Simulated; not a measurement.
# CdTe: Pb on a Cd site

Computed with a plane-wave PAW code (scalar-relativistic, PAW set soft_2): PBE, no spin polarisation, 420 eV cutoff, k-mesh 2×2×2 shifted by half a step.

The relaxed host crystal (Kohn–Sham gap 0.58 eV):

```yaml
crystal:
  lattice:
    - [0.00000, 3.31002, 3.31002]
    - [3.31002, 0.00000, 3.31002]
    - [3.31002, 3.31002, 0.00000]
  atoms:
    - { symbol: Cd, position: [0.00000, 0.00000, 0.00000] }
    - { symbol: Te, position: [0.25000, 0.25000, 0.25000] }
```

Supercell of 32 atoms, rows of the matrix [[1,1,1],[1,-3,1],[1,1,-3]] times the cell vectors; Pb on a Cd site at (0.000, 0.000, 0.000) in fractions of the cell above. Atoms are relaxed at the host's cell.

Distances from the Pb atom (Å), by shell of the perfect crystal:

```
shell  perfect crystal  relaxed, charge 0
 4 Te             2.87               3.11
```

| charge | gap of the cell on the mesh (eV) | carriers |
| --- | --- | --- |
| 0 | 1.51 | none in the bands |

On this mesh the host's own supercell has a gap of 2.17 eV.

Formation energy of the neutral defect: 0.80 eV, taking atoms from and to the elements' standard states (no corrections for gases), so it belongs to those chemical potentials alone.

Relaxed cell at charge 0:

```
CdTe Pb_Cd charge 0
1.0
     6.6200    6.6200    6.6200
    -6.6200    6.6200   -6.6200
    -6.6200   -6.6200    6.6200
Pb Cd Te
1 15 16
Direct
  0.0000 0.0000 0.0000
  0.0000 0.7462 0.2529
  0.2529 0.7462 0.0000
  0.0000 0.5000 0.5000
  0.2538 0.5068 0.2538
  0.5000 0.5000 0.0000
  0.0000 0.2529 0.7462
  0.2538 0.2538 0.5068
  0.5068 0.2538 0.2538
  0.7462 0.2529 0.0000
  0.2529 0.0000 0.7462
  0.5000 0.0000 0.5000
  0.7462 0.0000 0.2529
  0.4932 0.7471 0.7471
  0.7471 0.7471 0.4932
  0.7471 0.4932 0.7471
  0.2712 0.0000 0.0000
  0.2509 0.7532 0.2509
  0.5024 0.7491 0.0000
  0.2468 0.4976 0.4976
  0.4976 0.4976 0.2468
  0.7491 0.5024 0.0000
  0.2509 0.2509 0.7532
  0.4976 0.2468 0.4976
  0.7532 0.2509 0.2509
  0.0000 0.2712 0.0000
  0.5024 0.0000 0.7491
  0.7491 0.0000 0.5024
  0.0000 0.0000 0.2712
  0.7288 0.7288 0.7288
  0.0000 0.7491 0.5024
  0.0000 0.5024 0.7491
```

Caveats: semilocal functionals make gaps too small, which shifts levels too; small supercell, so energies and levels can be off by tenths of an eV; the atoms kept the symmetry of the start, so a distorted state could lie lower.

Run times: 4 of the runs behind this (inputs of 2 to 32 atoms) took 2.1 to 87 s of wall time each, on 8 threads of Arm Neoverse V1. Of these: PBE cell relaxation (2 atoms), 2.2 s; PBE single point (32 atoms), 25 s; PBE relaxation (32 atoms), 87 s. Launch command: `dft run input.yaml --threads 8 --pin off --max-ram 16384MiB --backend cpu --events-out ev --progress --plain --runs-dir out`. This isn't a like-for-like benchmark. The machines were shared with other jobs. The program was a development build.
